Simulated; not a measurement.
## Structures of Cd2TeSe: which is lowest?

Plane-wave DFT with scalar-relativistic PAW potentials, cutoff 420 eV, Γ-centred meshes chosen by cell and gap, Gaussian smearing with energies taken to zero width. Every cell was relaxed (cell and atoms) in a run of its own, within the symmetry of its start. Functional: PBE.

Relaxed structures (starts from databases or built by putting these elements on another compound's sites):
A. P-4m2, 4 atoms in the computed cell, a = 4.536 Å, c = 6.394 Å; sites (symmetry × multiplicity) Cd 2mm. × 2, Te -4m2 × 1, Se -4m2 × 1; start: database
B. P6_3/mmc, 8 atoms in the computed cell, a = 4.198 Å, c = 13.759 Å; sites (symmetry × multiplicity) Cd 3m. × 4, Te -6m2 × 2, Se -3m. × 2; start: built
C. P3m1, 4 atoms in the computed cell, a = 4.531 Å, c = 7.417 Å; sites (symmetry × multiplicity) Cd 3m. × 1 + 3m. × 1, Te 3m. × 1, Se 3m. × 1; start: database
D. P6_3/mmc, 8 atoms in the computed cell, a = 4.461 Å, c = 16.238 Å; sites (symmetry × multiplicity) Cd 3m. × 4, Te -3m. × 2, Se -6m2 × 2; start: built

Problem. Rank them by energy. Could pressure change the order?

Solution.
| structure | group | E − E(lowest) (meV/atom) | V (Å³/atom) | gap on mesh (eV) |
| --- | --- | --- | --- | --- |
| A | P-4m2 | 0.0 | 32.89 | 0.40 |
| C | P3m1 | 6.2 | 32.97 | 0.17 |
| B | P6_3/mmc | 176 | 26.25 | 0.00 |
| D | P6_3/mmc | 499 | 34.99 | 0.00 |

A is lowest, 6 meV/atom under C. B is denser by 6.65 Å³/atom, so pressure favours it: ΔE/ΔV, with ΔE in eV and 1 eV/Å³ = 160.2 GPa, gives about 4.2 GPa for equal enthalpy if both cells were rigid, a rough figure since the two compress differently. Other structures may lie lower than all of these, and vibrations aren't counted.

Spin-orbit coupling is left out, which matters for the bands of heavy elements.

Timing: 4 timed runs behind this (PBE cell relaxation; inputs of 4 to 8 atoms) needed 2.9 to 5.3 min of wall time each, on one thread of Arm Neoverse V1 or Arm Neoverse V2. Launch command: `dft run input.yaml --threads 1 --pin off --max-ram 2560MiB --backend cpu --events-out ev --progress --plain --runs-dir out`. The hosts were shared with other jobs. The program was a development build.
